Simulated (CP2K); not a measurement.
The system is YCu.

```
CELL_PARAMETERS angstrom
3.45812 0.00000 0.00000
0.00000 3.45812 0.00000
0.00000 0.00000 3.45812
ATOMIC_POSITIONS crystal
Y 0.00000 0.00000 0.00000
Cu 0.50000 0.50000 0.50000
```

The cell comes from a database or a generator and needn't be the stable form of this composition.

Base run:

| Property | Result |
| --- | --- |
| Program | CP2K 2026.2 |
| Functional | PBEsol |
| Potentials or basis | POTENTIAL_UZH Y GTH-PBE-q11, Cu GTH-PBE-q11; TZVP-MOLOPT-PBE-GTH basis |
| Density cutoff | 9184 eV |
| k mesh | 8 × 8 × 8 |
| Occupations | fermi-dirac, width 0.05 eV |
| Spin | no spin polarisation |

Its results: band gap on the k mesh none (metal or under the smearing width); pressure -2.2 GPa.

Q: The run is repeated on the same cell with these changes: functional from PBEsol to LDA. What comes out?

A: Band gap on the k mesh none (metal or under the smearing width); pressure -4.7 GPa.

LDA binds more tightly than PBEsol, so the same cell stands under less pressure.

Caveats: the potentials were made for another functional, which shifts forces and pressure; the basis of atomic orbitals isn't converged, which shifts pressures, moduli and gaps.

Wall time of the runs with 2 atoms in the input: LDA band structure, 87 s; PBEsol band structure, 88 s. They ran on one thread of Arm Neoverse V2. Launch command: `OMP_NUM_THREADS=1 cp2k.psmp -i ycu_bands.inp -o ycu_bands.out`. This isn't a like-for-like benchmark. The hosts were shared with other jobs, which can slow a run.
